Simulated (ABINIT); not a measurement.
A run of ABINIT 10.8.3 (patched build) is set up as follows.

Contents of run.abi:

```
# Pseudopotentials
pp_dirpath "./"
pseudos "Pt.GGA_PBE-JTH.xml, Se.GGA_PBE-JTH.xml, S.GGA_PBE-JTH.xml"

# Structure
acell 6.9588850841 6.9588850842 10.2543720481
rprim
     1.0000000000     0.0000000000     0.0000000000
    -0.5000000000     0.8660254038     0.0000000000
     0.0000000000     0.0000000000     1.0000000000
ntypat 3
znucl 78 34 16
natom 3
typat 1 2 3
xred
     0.3333333333     0.6666666667     0.0080690000
     0.0000000000     0.0000000000     0.7616700000
     0.6666666667     0.3333333333     0.2302610000

# Plane-wave basis
ecut 20.0
pawecutdg 40.0
pawxcdev 0

# k points
kptopt 1
ngkpt 8 8 5
nshiftk 1
shiftk 0.0 0.0 0.0

# Exchange and correlation
ixc 11

# Bands and occupations
nband 15
occopt 3
tsmear 0.00183747

# SCF cycle
nstep 100
tolvrs 1.0e-9

# Output
iomode 3
prtwf 0
prteig 0
prtebands 0
prtden 1
prtvha 1
prtvclmb 1
prtpot 1
```

Potentials or basis: JTH PAW PBE v2.0.

The run is started by

```sh
$ abinit run.abi > log 2>&1
```

Task: What does it give for the pressure?

Result: -0.2 GPa.

Task: What does it give for the band gap on the k mesh?

Result: 0.50 eV, indirect (least direct gap 0.82 eV).

Task: Predict the largest force.

Result: 0.121 eV/Å.

Stress tensor (GPa, compression positive):
```
-0.23  0.00  0.00
 0.00 -0.23  0.00
 0.00  0.00 -0.09
```

Caveat: spin-orbit coupling is left out, which moves the levels of the heavy elements; an odd mesh through Γ misses points on the zone boundary, where band edges often lie; this functional lacks dispersion, which binds the layers, so the pressure and a relaxed spacing across them are unreliable.

Timing: the PBE single point behind this (3 atoms in its input) needed 65 s of wall time on one thread of Arm Neoverse V1. The host was shared with other jobs, which can slow a run.
